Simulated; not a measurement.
# VO2 under changes of volume

One of the cells (12.979 Å³/atom); the others are scaled copies at fixed shape and fractional positions:

```
CELL_PARAMETERS angstrom
2.93298 0.00000 0.00000
1.13605 7.27144 0.00000
1.28528 -0.00142 7.30289
ATOMIC_POSITIONS crystal
V 0.33290 0.81887 0.48142
V 0.82639 0.51852 0.81947
V 0.17361 0.48148 0.18053
V 0.66710 0.18113 0.51858
O 0.21481 0.63417 0.94617
O 0.82400 0.94611 0.36633
O 0.78519 0.36583 0.05383
O 0.17600 0.05389 0.63367
O 0.13002 0.29622 0.38050
O 0.51860 0.62102 0.29371
O 0.48140 0.37898 0.70629
O 0.86998 0.70378 0.61950
```

The cell comes from a database or a generator and needn't be the stable form of this composition.

| Property | Result |
| --- | --- |
| Program | unnamed code |
| Functional | PBE |
| Dispersion | D4 |
| Potentials or basis | built-in PAW |
| Cutoff | 420 eV (not typed: the program's choice for these potentials) |
| k mesh | 9 × 4 × 4 |
| Occupations | fermi-dirac, width 0.05 eV |
| Spin | collinear spin, ferromagnetic start |
| Starting moments | [2.0, 2.0, 2.0, 2.0, 0.0, 0.0, 0.0, 0.0, 0.0, 0.0, 0.0, 0.0] μB |

```csv
volume (Å³/atom),energy over the lowest point (meV/atom),pressure (GPa),largest force (eV/Å)
12.200,0.00,1.4,1.035
12.460,1.07,-2.6,0.849
12.719,8.18,-6.1,0.677
12.979,20.71,-9.3,0.717
13.239,?,?,?
13.498,59.73,-14.6,1.112
13.758,85.24,-16.8,1.311
```

Task: What does the run at 13.239 Å³/atom give?

Result: Energy over the lowest point 38.07 meV/atom; pressure -12.1 GPa; largest force 0.909 eV/Å.

Worked out: A Birch-Murnaghan fit of order 3 (a polynomial in V^(-2/3)) to the other rows has its minimum at 12.29 Å³/atom with B0 = V·E''(V) = 191 GPa and B' = 4.5 at fixed shape and positions, which overstates the stiffness. It gives 38.11 meV/atom at 13.239 Å³/atom, against the run's 38.07, and -dE/dV = -12.1 GPa, against -12.1.

Energies are extrapolated to zero smearing.

Caveats: pairwise dispersion overbinds metals, which lowers pressure and volume; forces of over 1 eV/Å show positions far from the minimum, so gaps and moduli don't describe the material at rest (some runs).

Cost: 7 timed runs behind this (PBE+D4 single point; inputs of 12 atoms) took 70 to 85 s of wall time each (median 75 s), on 2 threads of Arm Neoverse V2. Launch command: `dft run input.yaml --threads 2 --pin off --max-ram 5120MiB --backend cpu --events-out ev --progress --plain --runs-dir out`. The hosts were shared, and the program was a development build.
